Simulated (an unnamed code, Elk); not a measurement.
**Core levels of ZnAu**

```yaml
crystal:
  lattice:
    - [3.14700, 0.00000, 0.00000]
    - [0.00000, 3.14700, 0.00000]
    - [0.00000, 0.00000, 3.14700]
  atoms:
    - { symbol: Zn, position: [0.50000, 0.50000, 0.50000] }
    - { symbol: Au, position: [0.00000, 0.00000, 0.00000] }
```

Atom numbers follow the list: Zn1, Au2.

The cell is COD entry 1510322, as deposited and not checked against the literature; nothing was relaxed.

All numbers below come from Elk 11.2.3 with local patches, DFT, PBE, all-electron APW+lo, Dirac cores, scalar-relativistic bands.

Numerical set-up: a Γ-centred 9×9×9 k mesh, Fermi–Dirac smearing of 0.0544 eV, R·Kmax = 8 on the mean sphere radius, lmax = 10, no spin polarisation; the unnamed code's LAPW agrees with Elk's plain run of this crystal in finding no gap (where the two part, Elk's levels and gaps are left out).

Levels are Kohn–Sham eigenvalues in eV below the Fermi level. Cores are solved by the Dirac equation on point nuclei, without Breit or QED terms; the bands are scalar-relativistic. These are initial-state values: measured binding energies are usually larger (except deep s levels of the heaviest atoms), while splittings and shifts carry over better.

Au2 (sphere radius 2.55 bohr, 77.64 e inside): 1s 80656.3, 2s 14218.5, 2p1/2 13632.4, 2p3/2 11796.5, 3s 3354.6, 3p1/2 3091.6, 3p3/2 2686.4, 3d3/2 2250.8, 3d5/2 2163.7, 4s 726.89, 4p1/2 614.79, 4p3/2 517.61, 4d3/2 334.46, 4d5/2 316.37, 5s 106.31

Task: List the core levels of Zn1.

Result: 1s 9520.7, 2s 1155.26, 2p1/2 1017.04, 2p3/2 993.17, 3s 126.50.

Task: What are the spin–orbit splittings of the core shells of Zn1?

Result: 2p 23.9 eV.

Shifts from these values (positive: deeper below the Fermi level) under changes of the run:

| change | Zn1 1s (eV) | Zn1 3s (eV) | Au2 1s (eV) | Au2 5s (eV) |
| --- | --- | --- | --- | --- |
| volume scaled by 0.96 | +0.09 | +0.11 | +0.13 | +0.16 |
| volume scaled by 0.98 | +0.04 | +0.05 | +0.07 | +0.08 |
| functional PBEsol | -8.55 | -0.39 | ? | +0.02 |
| functional revPBE | +0.75 | +0.11 | ? | -0.01 |
| volume scaled by 1.02 | -0.04 | -0.05 | -0.07 | -0.08 |
| volume scaled by 1.04 | -0.08 | -0.10 | -0.13 | -0.15 |

Task: Give the missing entry: row "functional PBEsol", column "Au2 1s (eV)".

Result: -28.36.

Task: Give the missing entry: row "functional revPBE", column "Au2 1s (eV)".

Result: +1.93.

Wall time with 2 atoms in the input: unnamed code, 45 s, on one thread of Arm Neoverse N1 (where recorded). Some hosts were shared, and the unnamed code was a development build.
